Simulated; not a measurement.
ZnSnO3: do energies and stresses tell the same story?

Level of theory: DFT PBE, scalar-relativistic, plane waves, PAW.

Cutoff 420 eV; k points 6×6×6 on the computed 10-atom cell (Γ-centred); Gaussian smearing, width 0.02 eV; no spin polarisation.

Relaxed cell: R3c, a = 5.342 Å, b = 5.342 Å, c = 14.210 Å, α = 90.00°, β = 90.00°, γ = 120.00°, 10 atoms in the primitive cell. Whether it is the stable form of this composition wasn't checked.

Energies at zero smearing and pressures from the stress tensor, at volumes with shape and atoms relaxed:
```json
{"V (Å³/atom)": "10.302", "E − E(first) (meV/atom)": "0.00", "P (GPa)": "27.39"}
{"V (Å³/atom)": "10.654", "E − E(first) (meV/atom)": "-50.46", "P (GPa)": "18.87"}
{"V (Å³/atom)": "11.005", "E − E(first) (meV/atom)": "-83.56", "P (GPa)": "11.56"}
{"V (Å³/atom)": "11.356", "E − E(first) (meV/atom)": "-101.82", "P (GPa)": "5.30"}
{"V (Å³/atom)": "11.707", "E − E(first) (meV/atom)": "-107.45", "P (GPa)": "-0.03"}
{"V (Å³/atom)": "12.058", "E − E(first) (meV/atom)": "-102.30", "P (GPa)": "-4.53"}
{"V (Å³/atom)": "12.410", "E − E(first) (meV/atom)": "-88.12", "P (GPa)": "-8.31"}
{"V (Å³/atom)": "12.878", "E − E(first) (meV/atom)": "-57.88", "P (GPa)": "-12.06"}
```

Problem. Check P = −dE/dV between neighbouring volumes, and get the bulk modulus from the pressures alone.

Solution. With 1 eV/Å³ = 160.2 GPa:
```csv
middle V (Å³/atom),−ΔE/ΔV (GPa),mean P (GPa)
10.478,23.020,23.132
10.829,15.100,15.217
11.180,8.329,8.430
11.532,2.567,2.634
11.883,-2.350,-2.280
12.234,-6.467,-6.419
12.644,-10.347,-10.183
```

The two differ by 0.16 GPa at most. The mean of two end pressures misses the average over a step by about ΔV² P″/12, up to 0.11 GPa here; with that taken off 0.05 GPa remains, from the finite cutoff, the mesh or the relaxation's tolerance. Around V = 11.707 Å³/atom, the two neighbours give B = −V ΔP/ΔV = 11.707 × 9.83 / 0.702 = 163.8 GPa, against B0 = 161.5 GPa from the Birch–Murnaghan fit of the energies.

Wall time of the runs with 10 atoms in the input, where recorded: PBE fixed-volume relaxation (7 runs), 47 to 69 s each on 2 threads of Intel Xeon Platinum 8375C (Ice Lake); PBE single point, 96 s on 2 threads of Intel Xeon Platinum 8375C (Ice Lake); PBE cell relaxation, 3 min on 2 threads of Arm Neoverse N1. Launch command: `dft run input.yaml --threads 2 --pin off --max-ram 5120MiB --backend cpu --events-out ev --progress --plain --runs-dir out`. Each time covers all that its run computed. The hosts were shared, so the times are rough. The program was a development build.
